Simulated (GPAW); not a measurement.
Input of a GPAW 26.7.0 run:

Contents of run.py:

```python
from ase import Atoms
from ase.eos import EquationOfState
from ase.io import Trajectory
from ase.units import GPa
from gpaw import GPAW, PW

atoms = Atoms(['Rh', 'Al'],
              cell=[[2.97732247, 0.0, 0.0],
                    [0.0, 2.97732247, 0.0],
                    [0.0, 0.0, 2.97732247]],
              scaled_positions=[[0.5, 0.5, 0.5],
                                [0.0, 0.0, 0.0]],
              pbc=True)

traj = Trajectory('eos.traj', 'w')
volumes, energies = [], []
for x in [0.94, 0.96, 0.98, 1.0, 1.02, 1.04, 1.06]:
    a = atoms.copy()
    a.set_cell(atoms.cell * x**(1 / 3), scale_atoms=True)
    calc = GPAW(mode=PW(600),
                xc='LDA',
                kpts={'size': (9, 9, 9), 'gamma': True},
                occupations={'name': 'fermi-dirac', 'width': 0.05},
                nbands=19,
                convergence={'density': 1e-05, 'energy': 1e-05},
                maxiter=150,
                txt=f'eos-{x:.2f}.txt')
    a.calc = calc
    energies.append(a.get_potential_energy(force_consistent=True))
    volumes.append(a.get_volume())
    p = -a.get_stress()[:3].mean() / GPa
    calc.write(f'eos-{x:.2f}.gpw')
    traj.write(a)
    print(f'{x:.2f} {volumes[-1]:10.4f} A^3 {energies[-1]:14.6f} eV {p:9.3f} GPa', flush=True)

v0, e0, B = EquationOfState(volumes, energies, eos='birchmurnaghan').fit()
print(f'V0 = {v0:.4f} A^3, E0 = {e0:.6f} eV, B0 = {B / GPa:.2f} GPa')
```

Potentials or basis: the program's PAW data sets (release 1.2.1) made for this functional, pw.

Command:

```bash
$ OMP_NUM_THREADS=1 python run.py
```

Q: Predict the equilibrium volume.

A: 12.92 Å³/atom.

Q: Estimate the pressure derivative of the bulk modulus.

A: 4.6.

Q: What does it give for the bulk modulus?

A: 222 GPa.

Energy against volume, from the lowest point:
```csv
volume (Å³/atom),energy (meV/atom)
12.404,15.51
12.668,3.59
12.932,0.00
13.196,3.84
13.460,14.33
13.724,30.75
13.988,52.46
```

The LDA equation of state behind this (2 atoms in its input) took 93 s (wall time) on one thread of Arm Neoverse V1. The host was shared with other jobs, which can slow a run.
